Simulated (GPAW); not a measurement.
# LaSb (P4/mmm) in GPAW: density of states with LDA

Aim: the density of states of LaSb with LDA.

Everything below comes from runs of GPAW 26.7.0. Logs are shortened: lines on timing, memory, paths and dates and some standing lists are left out, and cuts for length are marked. The log counts tension as positive stress, the text compression.

## Step 1: The crystal as given

It takes space group P4/mmm (No. 123, tetragonal). The conventional cell has a = 4.170 Å, b = 4.170 Å, c = 3.504 Å, α = 90.00°, β = 90.00°, γ = 90.00°. La (site symmetry 4/mmm) is surrounded by 8 Sb at 3.43 Å and 2 La at 3.50 Å. Around Sb (site symmetry 4/mmm) lie 8 La at 3.43 Å and 2 Sb at 3.50 Å.

The cell comes from a database or a generator and needn't be the stable form of this composition.

## Step 2: Density of states, LDA

run.py

```python
import numpy as np
from ase.dft.bandgap import bandgap
from ase.io import read, write
from ase.units import GPa
from gpaw import GPAW, PW

atoms = read('LaSb.xyz')

calc = GPAW(mode=PW(800),
            xc='LDA',
            kpts={'size': (7, 7, 8), 'gamma': True},
            occupations={'name': 'methfessel-paxton', 'order': 0, 'width': 0.05},
            nbands=27,
            convergence={'density': 1e-05, 'energy': 1e-05},
            maxiter=150,
            txt='gpaw.txt')
atoms.calc = calc
energy = atoms.get_potential_energy()
forces = atoms.get_forces()
stress = atoms.get_stress()
calc.write('gs.gpw')
write('result.traj', atoms)
print(f'Energy: {energy:.6f} eV')
print('Forces (eV/A):')
print(forces.round(4))
print('Stress (GPa):', (stress / GPa).round(3))
print('Fermi level:', round(calc.get_fermi_level(), 4), 'eV')
print(f'Gap: {bandgap(calc)[0]:.4f} eV, direct: {bandgap(calc, direct=True)[0]:.4f} eV')

dense = calc.fixed_density(kpts={'size': (10, 10, 12), 'gamma': True}, update_fermi_level=True,
                           nbands=42, convergence={'bands': 'CBM+6.0', 'eigenstates': 1e-6}, txt='dos.txt')
ef = dense.get_fermi_level()
dos = dense.dos(shift_fermi_level=False)
energies = np.linspace(ef - 14, ef + 6, 401)
spins = [None]
columns = [energies] + [dos.raw_dos(energies, spin=s, width=0.05) for s in spins]
for symbol, l in [('La', 0), ('La', 1), ('La', 2), ('La', 3), ('Sb', 0), ('Sb', 1), ('Sb', 2)]:
    for s in spins:
        columns.append(sum(dos.raw_pdos(energies, a=a.index, l=l, spin=s, width=0.05)
                           for a in atoms if a.symbol == symbol))
np.savetxt('dos.dat', np.array(columns).T, fmt='%.4f')
print('Fermi level on the dense mesh:', round(ef, 4), 'eV')
```

LaSb.xyz

```xyz
2
Lattice="4.1704960000 0.0000000000 0.0000000000 0.0000000000 4.1704960000 0.0000000000 0.0000000000 0.0000000000 3.5037070000" Properties=species:S:1:pos:R:3 pbc="T T T"
La     0.0000000000      0.0000000000      0.0000000000
Sb     2.0852480000      2.0852480000      1.7518535000
```

Potentials or basis: the program's PAW data sets (release 1.2.1) made for this functional, pw.

Launch:

```
$ OMP_NUM_THREADS=1 python run.py
```

gpaw.txt:

```text
__  _  _
 | _ |_)|_||  |
 |__||  | ||/\| - 26.7.0

Input parameters:
  mode=PW(ecut=800.0),
  convergence={'density': 1e-05, 'energy': 1e-05},
  kpts=MonkhorstPack(size=(7, 7, 8), gamma=True),
  maxiter=150,
  nbands=27,
  occupations=Occupations(name='methfessel-paxton', order=0, width=0.05),
  xc=XC(name='LDA')

Diagonalizing LCAO Hamiltonian
Converting LCAO to pw mode
    .---------.
   /|         |
  / |         |
 *  |   Sb    |
 |  .---------.
 | /         /
 |/         /
 La--------*

Atoms  # Å, Bohr magnetons
|   | symbol |        x |        y |        z |    initial magnetic moments |
|---|--------|----------|----------|----------|-----------------------------|
| 0 |     La | 0.000000 | 0.000000 | 0.000000 | ( 0.0000,  0.0000,  0.0000) |
| 1 |     Sb | 2.085248 | 2.085248 | 1.751853 | ( 0.0000,  0.0000,  0.0000) |

Unit cell  # Å
| periodic |        x |        y |        z |  lengths |    angles |
|----------|----------|----------|----------|----------|-----------|
|      yes | 4.170496 | 0.000000 | 0.000000 | 4.170496 | 90.000000 |
|      yes | 0.000000 | 4.170496 | 0.000000 | 4.170496 | 90.000000 |
|      yes | 0.000000 | 0.000000 | 3.503707 | 3.503707 | 90.000000 |

Number of symmetries: 16
Symmetry operations  # r_c * U_cc + t_c -> r_c
|    | kind |            matrix            |
|----|------|------------------------------|
|  0 |  E   |  1, 0, 0,  0, 1, 0,  0, 0, 1 |
|  1 |  σ   |  1, 0, 0,  0, 1, 0,  0, 0,-1 |
|  2 |  σ   |  1, 0, 0,  0,-1, 0,  0, 0, 1 |
|  3 |  C2  |  1, 0, 0,  0,-1, 0,  0, 0,-1 |
|  4 |  σ   |  0, 1, 0,  1, 0, 0,  0, 0, 1 |
|  5 |  C2  |  0, 1, 0,  1, 0, 0,  0, 0,-1 |
|  6 |  C4  |  0, 1, 0, -1, 0, 0,  0, 0, 1 |
|  7 |  S4  |  0, 1, 0, -1, 0, 0,  0, 0,-1 |
|  8 |  C4  |  0,-1, 0,  1, 0, 0,  0, 0, 1 |
|  9 |  S4  |  0,-1, 0,  1, 0, 0,  0, 0,-1 |
| 10 |  σ   |  0,-1, 0, -1, 0, 0,  0, 0, 1 |
| 11 |  C2  |  0,-1, 0, -1, 0, 0,  0, 0,-1 |
| 12 |  σ   | -1, 0, 0,  0, 1, 0,  0, 0, 1 |
| 13 |  C2  | -1, 0, 0,  0, 1, 0,  0, 0,-1 |
| 14 |  C2  | -1, 0, 0,  0,-1, 0,  0, 0, 1 |
| 15 |  i   | -1, 0, 0,  0,-1, 0,  0, 0,-1 |

BZ-sampling:
  Number of BZ points: 392
  Number of IBZ points: 50

  Monkhorst-Pack size: [7, 7, 8]
  Monkhorst-Pack shift: [0.0, 0.0, 0.0625]

K-points  # in reciprocal-cell coordinates
|     |                                coordinates |     weight |
|-----|--------------------------------------------|------------|
|   0 | (  0.00000000,   0.00000000,   0.00000000) | 0.00255102 |
|   1 | (  0.00000000,   0.00000000,   0.12500000) | 0.00510204 |
|   2 | (  0.00000000,   0.00000000,   0.25000000) | 0.00510204 |
|   3 | (  0.00000000,   0.00000000,   0.37500000) | 0.00510204 |
|   4 | (  0.00000000,   0.00000000,   0.50000000) | 0.00255102 |
|   5 | (  0.14285714,   0.00000000,   0.00000000) | 0.01020408 |
|   6 | (  0.14285714,   0.00000000,   0.12500000) | 0.02040816 |
|   7 | (  0.14285714,   0.00000000,   0.25000000) | 0.02040816 |
|   8 | (  0.14285714,   0.00000000,   0.37500000) | 0.02040816 |
|   9 | (  0.14285714,   0.00000000,   0.50000000) | 0.01020408 |
| ... |                                            |            |
|  49 | (  0.42857143,   0.42857143,   0.50000000) | 0.01020408 |

Plane wave coefficients: 3164
Cutoff: 800.0 eV

Spin-components: 1 (collinear spins)
Bands:           27
Projectors:      14
Spin-degeneracy: 2
Datatype:        complex128

Parallelization:
  kpt:    1
  domain: 1
  band:   1

Density:
  Valence electrons: 26.0
  Components: 1
  Grid points: [28 28 24]
  Charge: 0.0  # |e|

Potential:
  Grid points: [28 28 24]

species:
  La:
    name:    Lanthanum
    Z:       57.0
    valence: 11
    core:    46
    charge:  0.0  # [|e|]
    compensation charges:
      type: gauss
      rc: 0.35  # [Å]
      lmax: 2
    cutoffs:
      filter: 1.17  # [Å]
      core: 2.19  # [Å]
    projectors
    | kind |    occ | energy [eV] | rcut [Å] |
    |------|--------|-------------|----------|
    |   5s |  2.000 |     -39.071 |    1.164 |
    |   6s |  2.000 |      -3.813 |    1.164 |
    |   5p |  6.000 |     -22.478 |    1.164 |
    |   6p |  0.000 |      -1.412 |    1.164 |
    |   5d |  1.000 |      -3.204 |    1.164 |
    |   4f |  0.000 |      -4.581 |    1.164 |
    |    d |        |      24.008 |    1.164 |
    |    f |        |      22.631 |    1.164 |

    Using partial waves for La as LCAO basis

  Sb:
    name:    Antimony
    Z:       51.0
    valence: 15
    core:    36
    charge:  0.0  # [|e|]
    compensation charges:
      type: gauss
      rc: 0.36  # [Å]
      lmax: 2
    cutoffs:
      filter: 2.23  # [Å]
      core: 2.23  # [Å]
    projectors
    | kind |    occ | energy [eV] | rcut [Å] |
    |------|--------|-------------|----------|
    |   5s |  2.000 |     -13.069 |    1.154 |
    |   5p |  3.000 |      -4.994 |    1.233 |
    |   4d | 10.000 |     -33.564 |    1.196 |
    |    s |        |      14.142 |    1.154 |
    |    p |        |      22.217 |    1.233 |
    |    d |        |      -6.353 |    1.196 |

    Using partial waves for Sb as LCAO basis

Reference energy: -407071.059217  # eV

eigensolver:
  PPCG
  Converge bands: occupied
  niter=2

density mixing:
  MSR1-Mixer
  Pratt-step length: 0.05
  Maximum mixing coefficient: 0.75
  Old densities: 10
  SVD Regularization: 0.005
  Good broyden scale: 1.0
  Trust region scale: 1.0
  Backstep threshold: 4.0
  History deletion threshold: 6.0
  Fourier metric: weight=20.0, sigma=0.015

occupation numbers:
  Methfessel-Paxton:
    width: 0.0500  # eV
    order: 0

poisson solver:
  ecut: 6400.0  # eV

xc functional:
  name: None

convergence criteria:
- Maximum integral of absolute [dens]ity change: 1e-05 electrons / valence electron
- Maximum [total energy] change in last 3 cyles: 1e-05 eV / valence electron
- Maximum integral of absolute [eigenst]ate change: 4e-08 eV^2 / valence electron
maximum number of iterations: 150

SCF iterations
|iter     | |      energy | eigst |  dens |
|---------|-|-------------|-------|-------|
|iter:   1| |  -12.720920 | +0.26 |       |
|iter:   2| |  -12.703248 | -2.32 | -1.46 |
|iter:   3| |  -12.629556 | -2.10 | -1.49 |
|iter:   4| |  -12.630197 | -3.17 | -2.08 |
|iter:   5| |  -12.628745 | -3.72 | -2.39 |
|iter:   6| |  -12.628725 | -3.99 | -2.66 |
|iter:   7| |  -12.628749c| -5.54 | -3.43 |
|iter:   8| |  -12.628749c| -7.20 | -4.29 |
|iter:   9| |  -12.628749c| -7.96c| -4.85 |
|iter:  10| |  -12.628749c| -8.73c| -5.67c|

Converged in 10 steps
Energy contributions relative to reference atoms: (reference = -407071.059217)

Energy contributions:
  Kinetic:           6.500735
  Coulomb:          -4.556406
  Zero:             -0.287909
  External:          0.000000
  Xc:              -14.284311
  Entropy:          -0.001715
  Spinorbit:         0.000000
  ----------------------------
  Free energy:     -12.629606
  Extrapolated:    -12.628749

dipole moment: (-26.533880, -26.533880, -22.291579)  # |e|*Ang

Fermi level: 9.293
Eigenvalues  # (at kpt = [0.000, 0.000, 0.000])
| band index |      eig [eV] | occ [0-2] |
|------------|---------------|-----------|
|          0 |       -23.758 |     2.000 |
|        ... |               |           |
|          6 |        -7.324 |     2.000 |
|          7 |        -7.324 |     2.000 |
|          8 |        -6.756 |     2.000 |
|          9 |        -0.930 |     2.000 |
|         10 |         8.278 |     2.000 |
|         11 |         8.410 |     2.000 |
[... 8 lines left out ...]
|         20 |        11.572 |     0.000 |
|         21 |        11.836 |     0.000 |
|        ... |               |           |
|         26 |        17.552 |     0.000 |

No gap
No difference between direct/indirect transitions

Forces  # eV/Ang
|        x |        y |       z |
|----------|----------|---------|
| -0.00000 | -0.00000 | 0.00000 |  # La   0
|  0.00000 |  0.00000 | 0.00000 |  # Sb   1

Stress tensor  # eV/Ang^3
|        x |        y |        z |
|----------|----------|----------|
| 0.026703 | 0.000000 | 0.000000 |
| 0.000000 | 0.026703 | 0.000000 |
| 0.000000 | 0.000000 | 0.029097 |

# Writing to gs.gpw (mode='')
```

Wall time 1.9 min (1 thread of Intel Xeon 6975P-C (Granite Rapids), shared host); peak memory 0.78 GiB.

Results:

* Free energy: -12.6296 eV
* Pressure: -4.4 GPa
* Band gap on the k mesh: none (metal or under the smearing width)
* Density of states at the Fermi level: 1.27 states/eV per cell

States per cell in windows of 1 eV (zero at the Fermi level; states under -8 eV left out):
| from (eV) | total |
| --- | --- |
| -8.0 | 0.05 |
| -7.0 | 0.00 |
| -6.0 | 0.00 |
| -5.0 | 0.06 |
| -4.0 | 1.19 |
| -3.0 | 1.78 |
| -2.0 | 1.48 |
| -1.0 | 1.46 |
| 0.0 | 1.61 |
| 1.0 | 10.24 |
| 2.0 | 6.23 |
| 3.0 | 2.11 |
| 4.0 | 2.23 |
| 5.0 | 1.53 |

Caveat: one-centre terms of the f shell are cut off.
